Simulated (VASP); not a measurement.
# InPd3 (I4/mmm) in VASP: notebook

Runs on InPd3. Level: PBE. Tasks: single point.

Program: VASP 6.6.1. These are calculated values, not measurements. Logs are shortened: lines on timing, memory, paths and dates and some standing lists are left out, and cuts for length are marked.

**1. The structure**

The structure is tetragonal, space group I4/mmm (No. 139). Conventional cell: a = 4.132 Å, b = 4.132 Å, c = 7.519 Å, α = 90.00°, β = 90.00°, γ = 90.00°. In (site symmetry 4/mmm) is surrounded by 12 Pd at 2.79 to 2.92 Å. Pd (site symmetry 4/mmm) has 8 Pd at 2.79 Å and 4 In at 2.92 Å as nearest neighbours. Around Pd (site symmetry -4m2) lie 4 In at 2.79 Å and 8 Pd at 2.79 to 2.92 Å.

The cell comes from a database or a generator and needn't be the stable form of this composition.

**2. Single point, PBE**

INCAR reads:

```
PREC     = Accurate       # precision mode
ENCUT    = 500            # plane-wave cutoff, eV
EDIFF    = 1E-6           # SCF threshold, eV
ISMEAR   = 0              # smearing method
SIGMA    = 0.02           # smearing width, eV
LREAL    = False          # projectors in reciprocal space
LASPH    = True           # aspherical terms in the spheres
NELM     = 60             # most SCF steps
ALGO     = Normal         # electronic algorithm
ISIF     = 2              # what is computed and relaxed
LWAVE    = False          # write WAVECAR
LCHARG   = False          # write CHGCAR
GGA      = PE             # functional
```

KPOINTS reads:

```
Automatic mesh
0
Gamma
  9 9 9
```

POSCAR reads:

```
InPd3
4.7615
   -0.433929218188      0.433929218188      0.789561865757
    0.433929218188     -0.433929218188      0.789561865757
    0.433929218188      0.433929218188     -0.789561865757
In Pd
1 3
Direct
    0.0000000000      0.0000000000      0.0000000000
    0.5000000000      0.5000000000      0.0000000000
    0.2500000000      0.7500000000      0.5000000000
    0.7500000000      0.2500000000      0.5000000000
```

Potentials or basis: VASP PAW PBE potentials, release 64 (In, Pd).

Launch:

```sh
cat potpaw_PBE.64/In/POTCAR potpaw_PBE.64/Pd/POTCAR > POTCAR
mpirun -np 1 vasp_std > vasp.out
```

OUTCAR:

```text
PREC = Accurate
   ENCUT = 500
   EDIFF = 1E-6
   ISMEAR = 0
   LREAL = False
   LASPH = True
   NELM = 60
   ISIF = 2
   GGA = PE

 ion  position               nearest neighbor table
   1  0.000  0.000  0.000-   4 2.79   3 2.79   4 2.79   3 2.79   3 2.79   4 2.79   3 2.79   4 2.79
                             2 2.92   2 2.92   2 2.92   2 2.92
   2  0.500  0.500  0.000-   3 2.79   4 2.79   3 2.79   4 2.79   3 2.79   4 2.79   3 2.79   4 2.79
                             1 2.92   1 2.92   1 2.92   1 2.92
   3  0.250  0.750  0.500-   1 2.79   2 2.79   1 2.79   2 2.79   1 2.79   2 2.79   1 2.79   2 2.79
                             4 2.92   4 2.92   4 2.92   4 2.92
   4  0.750  0.250  0.500-   2 2.79   1 2.79   2 2.79   1 2.79   1 2.79   2 2.79   1 2.79   2 2.79
                             3 2.92   3 2.92   3 2.92   3 2.92

  LATTYP: Found a body centered tetragonal cell.
 ALAT       =     4.1323079448
 C/A-ratio  =     1.8195637276

  Lattice vectors:

 A1 = (  -2.0661539724,   2.0661539724,   3.7594988238)
 A2 = (   2.0661539724,  -2.0661539724,   3.7594988238)
 A3 = (   2.0661539724,   2.0661539724,  -3.7594988238)

Analysis of symmetry for initial positions (statically):
=====================================================================
 Subroutine PRICEL returns:
 Original cell was already a primitive cell.

 Routine SETGRP: Setting up the symmetry group for a
 body centered tetragonal supercell.

 Subroutine GETGRP returns: Found 16 space group operations
 (whereof 16 operations were pure point group operations)
 out of a pool of 16 trial point group operations.

The static configuration has the point symmetry D_4h.

Analysis of symmetry for dynamics (positions and initial velocities):
=====================================================================
 Subroutine PRICEL returns:
 Original cell was already a primitive cell.

 Routine SETGRP: Setting up the symmetry group for a
 body centered tetragonal supercell.

 Subroutine GETGRP returns: Found 16 space group operations
 (whereof 16 operations were pure point group operations)
 out of a pool of 16 trial point group operations.

The dynamic configuration has the point symmetry D_4h.

 Subroutine INISYM returns: Found 16 space group operations
 (whereof 16 operations are pure point group operations),
 and found     1 'primitive' translations

----------------------------------------------------------------------------------------

[... 90 lines left out ...]
   ISPIN  =      1    spin polarized calculation?
   LNONCOLLINEAR =      F non collinear calculations
   LSORBIT =      F    spin-orbit coupling
   LASPH  =      T    aspherical Exc in radial PAW
   ENCUT  =  500.0 eV  36.75 Ry    6.06 a.u.   8.68  8.68  8.68*2*pi/ulx,y,z
   NELM   =     60;   NELMIN=  2; NELMDL= -5     # of ELM steps
   EDIFF  = 0.1E-05   stopping-criterion for ELM
   LREAL  =      F    real-space projection
[... 7 lines left out ...]
   TEBEG  =    0.0;   TEEND  =   0.0 temperature during run
   PSTRESS=    0.0 pullay stress
   NELECT =      33.0000    total number of electrons
   NUPDOWN=      -1.0000    fix difference up-down
   EMIN   =  10.00;   EMAX   =-10.00  energy-range for DOS
   EFERMI =   0.00;   METHOD = LEGACY
   ISMEAR =     0;   SIGMA  =   0.02  broadening in eV -4-tet -1-fermi 0-gaus
   EFERMI_NEDOS =   21; number of points for ismear=-14 and -15
   IALGO  =     38    algorithm
   IMIX   =      4    mixing-type and parameters
     AMIX     =   0.40;   BMIX     =  1.00
     AMIX_MAG =   1.60;   BMIX_MAG =  1.00
  volume/ion in A,a.u.               =      16.05       108.31
  Fermi-wavevector in a.u.,A,eV,Ry     =   1.311418  2.478220 23.399522  1.719816
  Thomas-Fermi vector in A             =   2.441881
   LORBIT       =      0    0 simple, 1 ext, 2 COOP (PROOUT), +10 PAW based schemes
   GGA     = PE    functional components
   LHFCALC =     F    Hartree Fock is set to
   AEXX    =    0.0000 exact exchange contribution
   IVDW    =     0    specifies the selected vdW correction
   LEPSILON=     F    determine dielectric tensor
   LRPA    =     F    only Hartree local field effects (RPA)
 non-spin polarized calculation
 Gauss-broadening in eV      SIGMA  =   0.02
  energy-cutoff  :      500.00
  volume of cell :       64.20
 maximum number of plane-waves:      1661
   NGX = 17   NGY = 17   NGZ = 17

 number of electron      33.0000007 magnetization

 Free energy of the ion-electron system (eV)
  ---------------------------------------------------
  ext. energy  EPLUGINS =         0.00000000
  ---------------------------------------------------
  free energy    TOTEN  =       -20.03086878 eV

  energy without entropy =      -20.03063222  energy(sigma->0) =      -20.03075050

 E-fermi :   8.8984     XC(G=0): -12.4810

 val. band max:        8.8829294824   @ k =   0.4444   0.3333   0.1111
 cond. band min:       8.9074771009   @ k =  -0.4444   0.4444   0.1111
 fundamental gap:      0.0245476185
 Fermi energy:         8.8983733709

 k-point     1 :       0.0000    0.0000    0.0000
  band No.  band energies     occupation
      1       0.2552      2.00000
      2       4.5485      2.00000
      3       4.6588      2.00000
      4       4.8709      2.00000
      5       5.1154      2.00000
      6       5.1154      2.00000
[... 541 lines left out ...]
     19       9.8615      0.00000
     20      13.1424      0.00000

 [... further k-points ...]

------------------------ aborting loop because EDIFF is reached ----------------------------------------

  FORCE on cell =-STRESS in cart. coord.  units (eV):
  Direction    XX          YY          ZZ          XY          YZ          ZX
  --------------------------------------------------------------------------------------
  -------------------------------------------------------------------------------------
  Total        1.4926009      1.4926009      1.4670942      0.0000000     -0.0000000      0.0000000
  in kB       37.2510900     37.2510900     36.6145135      0.0000000     -0.0000000      0.0000000
  external PRESSURE =      37.0388978 kB  Pullay stress =       0.0000000 kB

 VOLUME and BASIS-vectors are now :
 -----------------------------------------------------------------------------
  energy-cutoff  :      500.00
  volume of cell :       64.20
      direct lattice vectors                 reciprocal lattice vectors
    -2.066153972  2.066153972  3.759498824     0.000000000  0.241995518  0.132996451
     2.066153972 -2.066153972  3.759498824     0.241995518  0.000000000  0.132996451
     2.066153972  2.066153972 -3.759498824     0.241995518  0.241995518  0.000000000

 POSITION                                       TOTAL-FORCE (eV/Angst)
 -----------------------------------------------------------------------------------
      0.00000      0.00000      0.00000        -0.000000     -0.000000     -0.000000
      0.00000      0.00000      3.75950        -0.000000     -0.000000     -0.000000
      2.06615      0.00000      1.87975         0.000000      0.000000      0.000000
      0.00000      2.06615      1.87975         0.000000      0.000000      0.000000
 -----------------------------------------------------------------------------------
    total drift:                               -0.000000      0.000000      0.000000

  FREE ENERGIE OF THE ION-ELECTRON SYSTEM (eV)
  ---------------------------------------------------
  free  energy   TOTEN  =       -20.0308687819 eV

  energy  without entropy=      -20.0306322210  energy(sigma->0) =      -20.03075050
```

stdout:

```text
POSCAR found type information on POSCAR InPd
 POSCAR found :  2 types and       4 ions
 scaLAPACK will be used
 LDA part: xc-table for (Slater+PW92), standard interpolation
 POSCAR, INCAR and KPOINTS ok, starting setup
 FFT: planning ... GRIDC
 FFT: planning ... GRID_SOFT
 FFT: planning ... GRID
 WAVECAR not read
 entering main loop
```

Wall time 1.7 min (1 thread of AMD EPYC 7R13 (Zen 3), shared host); peak memory 0.22 GiB.

Results:

| Property | Result |
| --- | --- |
| Free energy | -20.0309 eV |
| Pressure | 3.7 GPa |
| Band gap on the k mesh | none (metal or under the smearing width) |

Levels at points of the mesh, in eV from the Fermi level:
```csv
k point,band 14,band 15,band 16,band 17,band 18,band 19
"(0.00, 0.00, 0.00)",-0.89,-0.89,-0.22,2.49,4.93,5.71
```

**3. Single point, PBE**

run.py reads:

```python
from ase import Atoms
from ase.calculators.vasp import Vasp
from ase.dft.bandgap import bandgap

atoms = Atoms(
    ['In', 'Pd', 'Pd', 'Pd'],
    cell=[[-2.0661539724, 2.0661539724, 3.7594988238], [2.0661539724, -2.0661539724, 3.7594988238], [2.0661539724, 2.0661539724, -3.7594988238]],
    scaled_positions=[[0.0, 0.0, 0.0], [0.5, 0.5, 0.0], [0.25, 0.75, 0.5], [0.75, 0.25, 0.5]],
    pbc=True,
)
calc = Vasp(
    directory='calc',
    xc='pbe',
    pp='PBE',
    setups='minimal',
    prec='Accurate',
    encut=500,
    ediff=1e-06,
    ismear=0,
    sigma=0.02,
    lreal=False,
    lasph=True,
    nelm=100,
    algo='Normal',
    isif=2,
    lwave=False,
    lcharg=True,
    lelf=True,
    lvhar=True,
    kpts=[9, 9, 9],
    gamma=True,
)
atoms.calc = calc

print('energy (eV):', atoms.get_potential_energy())
print('free energy (eV):', atoms.get_potential_energy(force_consistent=True))
print('forces (eV/A):')
print(atoms.get_forces())
print('stress (eV/A^3, Voigt):', atoms.get_stress())
print('Fermi level (eV):', calc.get_fermi_level())
gap, top, bottom = bandgap(calc)
print('band gap (eV):', gap, 'from (spin, k, band)', top, 'to', bottom)
```

Potentials or basis: VASP PAW PBE potentials, release 64 (In, Pd).

Launch:

```sh
python run.py
```

Output:

```text
energy (eV): -20.0307505
free energy (eV): -20.03086878
forces (eV/A):
[[ 0. -0. -0.]
 [ 0. -0. -0.]
 [-0.  0. -0.]
 [ 0.  0.  0.]]
stress (eV/A^3, Voigt): [-0.0232503  -0.0232503  -0.02285298  0.         -0.         -0.        ]
Fermi level (eV): 8.89837337
band gap (eV): 0.0 from (spin, k, band) (None, None, None) to (None, None, None)
```

OUTCAR:

```text
ENCUT = 500.000000
   EDIFF = 1.00e-06
   GGA = PE
   PREC = Accurate
   ISIF = 2
   ISMEAR = 0
   NELM = 100
   LASPH = .TRUE.
   LREAL = .FALSE.

 ion  position               nearest neighbor table
   1  0.000  0.000  0.000-   4 2.79   3 2.79   4 2.79   3 2.79   3 2.79   4 2.79   3 2.79   4 2.79
                             2 2.92   2 2.92   2 2.92   2 2.92
   2  0.500  0.500  0.000-   3 2.79   4 2.79   3 2.79   4 2.79   3 2.79   4 2.79   3 2.79   4 2.79
                             1 2.92   1 2.92   1 2.92   1 2.92
   3  0.250  0.750  0.500-   1 2.79   2 2.79   1 2.79   2 2.79   1 2.79   2 2.79   1 2.79   2 2.79
                             4 2.92   4 2.92   4 2.92   4 2.92
   4  0.750  0.250  0.500-   2 2.79   1 2.79   2 2.79   1 2.79   1 2.79   2 2.79   1 2.79   2 2.79
                             3 2.92   3 2.92   3 2.92   3 2.92

  LATTYP: Found a body centered tetragonal cell.
 ALAT       =     4.1323079448
 C/A-ratio  =     1.8195637276

  Lattice vectors:

 A1 = (  -2.0661539724,   2.0661539724,   3.7594988238)
 A2 = (   2.0661539724,  -2.0661539724,   3.7594988238)
 A3 = (   2.0661539724,   2.0661539724,  -3.7594988238)

Analysis of symmetry for initial positions (statically):
=====================================================================
 Subroutine PRICEL returns:
 Original cell was already a primitive cell.

[... 180 lines left out ...]

 k-point     1 :       0.0000    0.0000    0.0000
  band No.  band energies     occupation
      1       0.2552      2.00000
      2       4.5485      2.00000
      3       4.6588      2.00000
      4       4.8709      2.00000
      5       5.1154      2.00000
      6       5.1154      2.00000
[... 541 lines left out ...]
     19       9.8615      0.00000
     20      13.1424      0.00000

 [... further k-points ...]

------------------------ aborting loop because EDIFF is reached ----------------------------------------

  FORCE on cell =-STRESS in cart. coord.  units (eV):
  Direction    XX          YY          ZZ          XY          YZ          ZX
  --------------------------------------------------------------------------------------
  -------------------------------------------------------------------------------------
  Total        1.4926010      1.4926010      1.4670942      0.0000000      0.0000000      0.0000000
  in kB       37.2510907     37.2510907     36.6145145      0.0000000      0.0000000      0.0000000
  external PRESSURE =      37.0388986 kB  Pullay stress =       0.0000000 kB

 VOLUME and BASIS-vectors are now :
 -----------------------------------------------------------------------------
  energy-cutoff  :      500.00
  volume of cell :       64.20
      direct lattice vectors                 reciprocal lattice vectors
    -2.066153972  2.066153972  3.759498824     0.000000000  0.241995518  0.132996451
     2.066153972 -2.066153972  3.759498824     0.241995518  0.000000000  0.132996451
     2.066153972  2.066153972 -3.759498824     0.241995518  0.241995518  0.000000000

 POSITION                                       TOTAL-FORCE (eV/Angst)
 -----------------------------------------------------------------------------------
      0.00000      0.00000      0.00000         0.000000     -0.000000     -0.000000
      0.00000      0.00000      3.75950         0.000000     -0.000000     -0.000000
      2.06615      0.00000      1.87975        -0.000000      0.000000     -0.000000
      0.00000      2.06615      1.87975         0.000000      0.000000      0.000000
 -----------------------------------------------------------------------------------
    total drift:                               -0.000000      0.000000      0.000000

  FREE ENERGIE OF THE ION-ELECTRON SYSTEM (eV)
  ---------------------------------------------------
  free  energy   TOTEN  =       -20.0308687820 eV

  energy  without entropy=      -20.0306322210  energy(sigma->0) =      -20.03075050
```

INCAR:

```text
ENCUT = 500.000000
SIGMA = 0.020000
EDIFF = 1.00e-06
ALGO = Normal
GGA = PE
PREC = Accurate
ISIF = 2
ISMEAR = 0
NELM = 100
LASPH = .TRUE.
LCHARG = .TRUE.
LELF = .TRUE.
LVHAR = .TRUE.
LWAVE = .FALSE.
LREAL = .FALSE.
```

Run time: 2 min. Hardware: 1 thread of AMD EPYC 7R13 (Zen 3), shared host; peak memory 0.22 GiB.

Results:

```
Free energy            : -20.0309 eV
Pressure               : 3.7 GPa
Band gap on the k mesh : none (metal or under the smearing width)
```

Levels at points of the mesh, in eV from the Fermi level:
```tsv
k point	band 13	band 14	band 15	band 16	band 17	band 18	band 19	band 20
(0.00, 0.00, 0.00)	-0.89	-0.89	-0.89	-0.22	2.49	4.93	5.71	5.71
```
